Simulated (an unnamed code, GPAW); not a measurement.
## Equation of state of HfPbO3 under PBEsol

```
Pb Hf O
1.0
     4.15548    0.00000    0.00000
     0.00000    4.15548    0.00000
     0.00000    0.00000    4.15548
Pb Hf O
1 1 3
Direct
  0.00000 0.00000 0.00000
  0.50000 0.50000 0.50000
  0.50000 0.50000 0.00000
  0.50000 0.00000 0.50000
  0.00000 0.50000 0.50000
```

The cell comes from a database or a generator and needn't be the stable form of this composition.

The cell was scaled at fixed shape and fractions and run with the unnamed code, all-electron LAPW, scalar-relativistic; PBEsol, k mesh 7 × 7 × 7 on the cell of 5 atoms, fermi-dirac occupations of 0.05 eV, no spin polarisation, no spin-orbit coupling. Energies are those that the program minimises, any entropy of the smearing included.

| V (Å³/atom) | energy over the lowest row (meV/atom) |
| --- | --- |
| 13.4903 | 9.73 |
| 13.7773 | 1.36 |
| 14.0644 | 0.00 |
| 14.3514 | ? |
| 14.6384 | 15.47 |
| 14.9254 | 31.06 |
| 15.2125 | 51.15 |

Fit the third-order Birch-Murnaghan form, give V0, B0 and B′, and predict the energy left open.

With y = (V0/V)^(2/3), E = E0 + (9 V0 B0/16) [(y - 1)³ B′ + (y - 1)² (6 - 4y)]. Least squares through the rows shown give V0 = 13.9788 Å³/atom, E0 = -0.28 meV, B0 = 176.3 GPa (1 eV/Å³ = 160.218 GPa) and B′ = 4.40, with a largest miss of 0.01 meV. At V = 14.3514 the form with these constants gives 4.93 meV; the run gave 4.92 meV an atom. Other set-ups at this level, from all their volumes (Å³/atom, GPa): GPAW, PAW data sets generated for this functional: V0 14.023, B0 179.5.

Wall times with 5 atoms in the input: PBEsol equation of state in the unnamed code, 4.2 min on 4 threads of Intel Xeon at 2.5 GHz (Skylake/Cascade Lake). Time covers all that its run computed. The hosts were shared with other jobs. The unnamed code was a development build.
